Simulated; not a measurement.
Relaxing Hf$_{3}$N$_{2}$

Computed with DFT PBE, scalar-relativistic, plane waves, PAW. (420 eV cutoff, 12×12×12 k-mesh, Gaussian smearing of 0.10 eV, no spin polarisation)

What was changed: strain along c alone, the other axes held, atoms relaxed: -6.0 %.

Spin–orbit coupling is left out, which can shift energies with elements as heavy as these.

Command:

```bash
dft run input.yaml --threads 1 --pin off --max-ram 2560MiB --backend cpu --events-out ev --progress --plain --runs-dir out
```

Input:

```yaml
crystal:
  lattice:
    - [1.6127649204, 1.0338177871, 7.3657827798]
    - [-1.6127649204, 1.0338177871, 7.3657827798]
    - [0.0, -1.7505248905, 7.3279063305]
  atoms:
    - { symbol: Hf, position: [0.7769410469, 0.7769410469, 0.7841312232] }
    - { symbol: Hf, position: [0.2230589531, 0.2230589531, 0.2158687768] }
    - { symbol: Hf, position: [0.0, 0.0, 0.0] }
    - { symbol: "N", position: [0.6124732946, 0.6124732946, 0.60781892] }
    - { symbol: "N", position: [0.3875267054, 0.3875267054, 0.39218108] }
basis:
  ecutwfc: 420
kpoints:
  mp_grid: { grid: [12, 12, 12] }
hamiltonian:
  xc: pbe
scf:
  occupations: { method: gaussian, width: 0.1 }
output:
  forces: true
  stress: true
  eigenvalues: true
relax:
  adjacent_minimum: "off"
  f_tol: 0.008
  max_steps: 40
```

F is the free energy.

Steps:

```
step F − F(1) (eV) largest force component (eV/Å)
   1         0.0000                           0.092
   2        -0.0011                           0.048
   3        -0.0012                           0.037
   4        -0.0013                           0.006
   5        -0.0013                           0.006
```

Relaxed structure:

```yaml
crystal:
  lattice:
    - [1.61276, 1.03382, 7.36578]
    - [-1.61276, 1.03382, 7.36578]
    - [0.00000, -1.75052, 7.32791]
  atoms:
    - { symbol: Hf, position: [0.77494, 0.77494, 0.78781] }
    - { symbol: Hf, position: [0.22506, 0.22506, 0.21219] }
    - { symbol: Hf, position: [0.00000, 0.00000, 0.00000] }
    - { symbol: N, position: [0.61316, 0.61316, 0.60570] }
    - { symbol: N, position: [0.38684, 0.38684, 0.39430] }
```

The structure is monoclinic, space group C2/m (No. 12). The conventional cell has a = 5.569 Å, b = 3.226 Å, c = 7.534 Å, α = 90.00°, β = 102.66°, γ = 90.00°. Around Hf (site symmetry m) lie 3 N at 2.23 to 2.26 Å. Around Hf (site symmetry 2/m) lie 6 N at 2.22 to 2.25 Å. Around N (site symmetry m) lie 6 Hf at 2.22 to 2.26 Å.

The run converged. It took 3 min on 1 thread of Intel(R) Xeon(R) 6975P-C (Granite Rapids), on a shared host, peak memory 1.3 GiB.